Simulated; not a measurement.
A plane-wave DFT run (scalar-relativistic PAW potentials unless the input names others): input and command.

```yaml
crystal:
  lattice:
    - [-1.10697238, 1.10697238, 1.01841459]
    - [1.10697238, -1.10697238, 1.01841459]
    - [1.10697238, 1.10697238, -1.01841459]
  atoms:
    - { symbol: Ni, position: [0.0, 0.0, 0.0], spin: 0.5 }
basis:
  ecutwfc: 420
kpoints:
  mp_grid: { grid: [24, 24, 24] }
hamiltonian:
  xc: pbesol
scf:
  occupations: { method: gaussian, width: 0.15 }
  max_iter: 80
output:
  forces: true
  eigenvalues: true
  stress: true
magnetization:
  spin_polarized: true
```

```bash
dft run input.yaml --threads 1 --pin off --max-ram 2560MiB --backend cpu --events-out ev --progress --plain --runs-dir out
```

Abridged log:
```
Pseudopotentials: kind: paw
Pseudopotential: Ni, paw, valence charge 18, recommended cutoff 420 eV (normal)
Functional definition: PBEsol
Crystal: 1 atom, lattice volume = 4.992 Å³
Basis set: ecut = 420 eV, 87 PW (Γ), exchange–correlation on 30×30×30 points (8 copies of the dense FFT grid, shifted against one another)
Bands: 14, of which v1, the nominal top of the filled ones, is band 9 counted from 1 (8 counted from 0)
Symmetry: 16 space group operations
Space group: I4/mmm (ITA 139), of the structure as read, at distance tolerance 1.7e-5 Å
Magnetic group: BNS 139.531 (UNI 1191), of the structure as read, at distance tolerance 1.7e-5 Å
k-points: 1063 of 13824
Initial density: superposition of atomic densities (chi_scale 0.1, normalization cell)
Starting moments: Σ|m| = 0.5 μB on 1 of 1 site
Initial wavefunctions: pseudopotential atomic-orbital guess
Functional: x = pbesol(κ = 0.804, μ = 0.12345679), c = pbesol(β = 0.046)
SCF iter   1: F=—  HF=-5783.539571 eV  |F-HF|=—  |Δ(HF+E_count)|=         —  Δρ=1.09e-1 (↑1.09e-1 ↓9.36e-2) dr2=9.56e-2  dr2_m=3.86e-1  M=0.061 μB ∫|m|=0.062 μB  β_m=0.30  ethr=5.29e-4  ⟨swp⟩=1.0  Hψ=185108  notcnv=0
Mixer restart at iter 1: flushing history
SCF iter   2: F=—  HF=-5788.541294 eV  |F-HF|=—  |Δ(HF+E_count)|=    5.00e0  Δρ=8.96e-2 (↑5.67e-2 ↓8.96e-2) dr2=3.01e-2  dr2_m=2.15e-1  M=0.047 μB ∫|m|=0.047 μB  β_m=0.59  ethr=5.29e-4  ⟨swp⟩=2.2  Hψ=47756  notcnv=0
SCF iter   3: F=—  HF=-5795.438392 eV  |F-HF|=—  |Δ(HF+E_count)|=    6.90e0  Δρ=6.94e-2 (↑6.94e-2 ↓3.20e-2) dr2=2.13e-1  dr2_m=2.14e-2  M=0.017 μB ∫|m|=0.017 μB  β_m=0.51  ethr=1.67e-4  ⟨swp⟩=3.3  Hψ=76110  notcnv=0  defer=11
SCF iter   4: F=—  HF=-5796.384810 eV  |F-HF|=—  |Δ(HF+E_count)|=   9.46e-1  Δρ=1.23e-2 (↑9.51e-3 ↓1.23e-2) dr2=6.75e-4  dr2_m=4.71e-3  M=0.009 μB ∫|m|=0.009 μB  β_m=0.71  ethr=1.67e-4  ⟨swp⟩=2.3  Hψ=72534  notcnv=0  defer=1261
SCF iter   5: F=—  HF=-5796.854915 eV  |F-HF|=—  |Δ(HF+E_count)|=   4.70e-1  Δρ=1.90e-2 (↑1.65e-2 ↓1.90e-2) dr2=2.76e-2  dr2_m=7.99e-5  M=0.001 μB ∫|m|=0.001 μB  β_m=0.71  ethr=3.75e-6  ⟨swp⟩=3.5  Hψ=73766  notcnv=0  defer=1366
SCF iter   6: F=—  HF=-5796.861509 eV  |F-HF|=—  |Δ(HF+E_count)|=   6.59e-3  Δρ=1.82e-3 (↑1.42e-3 ↓1.82e-3) dr2=2.26e-4  dr2_m=2.08e-6  M=0.000 μB ∫|m|=0.000 μB  β_m=0.72  ethr=3.75e-6  ⟨swp⟩=2.2  Hψ=57792  notcnv=0  defer=1276
SCF iter   7: F=—  HF=-5796.861651 eV  |F-HF|=—  |Δ(HF+E_count)|=   1.43e-4  Δρ=2.01e-4 (↑1.27e-4 ↓2.01e-4) dr2=1.98e-6  dr2_m=9.39e-8  M= 0.000 μB ∫|m|=0.000 μB  β_m=0.84  ethr=1.25e-6  ⟨swp⟩=1.9  Hψ=37785  notcnv=0  defer=1269
SCF iter   8: F=—  HF=-5796.861662 eV  |F-HF|=—  |Δ(HF+E_count)|=   1.01e-5  Δρ=1.73e-5 (↑1.38e-5 ↓1.73e-5) dr2=9.48e-9  dr2_m=6.14e-10  M= 0.000 μB ∫|m|=0.000 μB  β_m=0.81  ethr=1.10e-8  ⟨swp⟩=2.5  Hψ=47606  notcnv=0  defer=1269
SCF iter   9: F=—  HF=-5796.861662 eV  |F-HF|=—  |Δ(HF+E_count)|=   1.77e-7  Δρ=1.49e-5 (↑1.49e-5 ↓1.44e-5) dr2=1.88e-8  dr2_m=1.33e-11  M= 0.000 μB ∫|m|=0.000 μB  β_m=0.81  ethr=5.27e-11  ⟨swp⟩=2.5  Hψ=49858  notcnv=0  defer=1269
SCF iter  10: F=-5796.861662 eV  HF=-5796.861662 eV  |F-HF|=4.82e-11  |Δ(HF+E_count)|=   2.14e-8  Δρ=8.45e-7 (↑5.78e-7 ↓8.45e-7) dr2=3.03e-11  dr2_m=1.38e-12  M= 0.000 μB ∫|m|=0.000 μB  ethr=5.27e-11  ⟨swp⟩=5.6  Hψ=129275  notcnv=0
SCF 1 converged in 10 iterations: F = -5796.861662 eV  dr2 = 3.03e-11
WARN: the starting moments were not kept: the SCF closed with an absolute magnetisation of 7.4e-7 μB, where they sum to 0.5 μB in size (1 site). That is at most 0.1 of that sum. Measured as dr2_m measures the in/out step, that magnetisation stands 1.8e-12 eV from none, at or under the dr2_threshold of 1.0e-7 eV: it is no larger than a step whose dr2_m would equal this threshold. The system may hold no moment; this SCF shows only that its start led to no more than that. To try another start: raise the starting moments (crystal.atoms[].spin, magnetization.per_species, magnetization.initial_magne ...
SCF converged after 10 iterations
Magnetization:  0.0000 μB (9.0000 up, 9.0000 down)
Absolute magnetization: 0.0000 μB (∫|ρ↑−ρ↓|, with the PAW one-centre terms)
Spin contamination: 0.0000 ħ² per cell (⟨S²⟩ above its minimum at these occupations)
Per-site moments (μB) at R_I (Å): [(-7.29663266e-7, 0.77038657)]
Free energy (F): -5796.861662 eV
Harris-Foulkes:  -5796.861662 eV  (|F-HF|=4.82e-11)
Internal energy: -5796.853421 eV  (E = F + TS)
E sigma→0 (E₀):  -5796.857541 eV
Entropy (-TS):   -0.008241 eV (-8.241 meV/atom)
Fermi energy:    44.736462 eV
--- Forces (eV/Å), atoms counted from 1 ---
  atom   1  Ni     0.00000000     0.00000000     0.00000000
--- Stress (GPa, compression-positive) ---
      930.706443       0.000000       0.000000
        0.000000     930.706443       0.000000
        0.000000       0.000000     955.204328
  P = ⅓ Tr σ = 938.8724 GPa (9388.724 kbar)
```

**Question.** The run was meant for a cell not far from equilibrium. What should be changed?

**Answer.** The fault is a lattice far too small (lattice vectors times 0.800). Setting it back cures it. The run converged all the same, with an energy at zero smearing 8.0 eV/atom above the reference's, pressure 938.87 GPa, largest force 0.000 eV/Å, no gap on the mesh, so convergence alone doesn't show that an input is right. A reference run of the cell with lattice vectors -1.3837 1.3837 1.2730; 1.3837 -1.3837 1.2730; 1.3837 1.3837 -1.2730 Å and the atoms in their places converged with pressure 18.72 GPa, largest force 0.000 eV/Å, no gap on the mesh.

It took 27 s on 1 thread of Intel(R) Xeon(R) Processor @ 2.70GHz (shared host), peak memory 0.49 GiB.